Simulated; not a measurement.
Runs of the program on SiO2. Symmetry: P3_221, No. 154, trigonal system. The conventional cell has a = 4.917 Å, b = 4.917 Å, c = 5.432 Å, α = 90.00°, β = 90.00°, γ = 120.00°. Around Si (site symmetry 2) lie 4 O at 1.61 to 1.62 Å. O (site symmetry 1) has 2 Si at 1.61 to 1.62 Å as nearest neighbours. The cell comes from a database or a generator and needn't be the stable form of this composition.

| level | gap on the mesh (eV) | pressure (GPa) | relaxed volume (Å³/atom) |
| --- | --- | --- | --- |
| revPBE+D4 | (c) | 0.0 | 12.18 |
| PBEsol+D4 | 5.80 | 0.0 | (d) |
| RPBE+D3(BJ) | 6.18 | 0.0 | 11.79 |
| PBEsol+D3(BJ) | 5.82 | 0.0 | 12.31 |
| BLYP+D3(BJ) | 5.97 | 0.0 | (b) |
| RPBE+D4 | 6.07 | 0.0 | 12.25 |
| revPBE+D3(BJ) | 6.02 | 0.0 | 12.39 |
| BLYP+D4 | (a) | 0.0 | 12.34 |

Alike in all rows: task relaxation of cell and atoms; potentials or basis built-in PAW; no spin polarisation; cell relaxed; k mesh 6 × 6 × 5; cutoff (eV) 420; smearing fermi-dirac 0.05 eV.

Fill in the values left out.

(a) 5.98; (b) 12.36; (c) 6.06; (d) 12.43.

Caveats: odd divisions of the mesh miss points on the zone boundary, where band edges often lie, so the gap on the mesh can be too wide; the plane-wave basis is chosen anew once the cell has moved, so the energies of steps on either side of that aren't comparable; the PAW data sets come from PBE, with cores solved anew for the run's functional, which leaves a small shift of forces and pressure.

A k mesh can miss the band edges.

Runs at the PBE level aren't shown here.

Time and hardware: 8 timed runs behind this (inputs of 9 atoms) needed 43 to 80 s of wall time each (median 55 s), on 4 threads of Intel Xeon at 2.5 GHz (Skylake/Cascade Lake). Among them: BLYP+D3(BJ) cell relaxation, 43 s; PBEsol+D3(BJ) cell relaxation, 52 s; RPBE+D3(BJ) cell relaxation, 58 s; BLYP+D4 cell relaxation, 80 s. The times give a sense of scale, and aren't a controlled comparison. The hosts were shared with other jobs. The program was a development build.
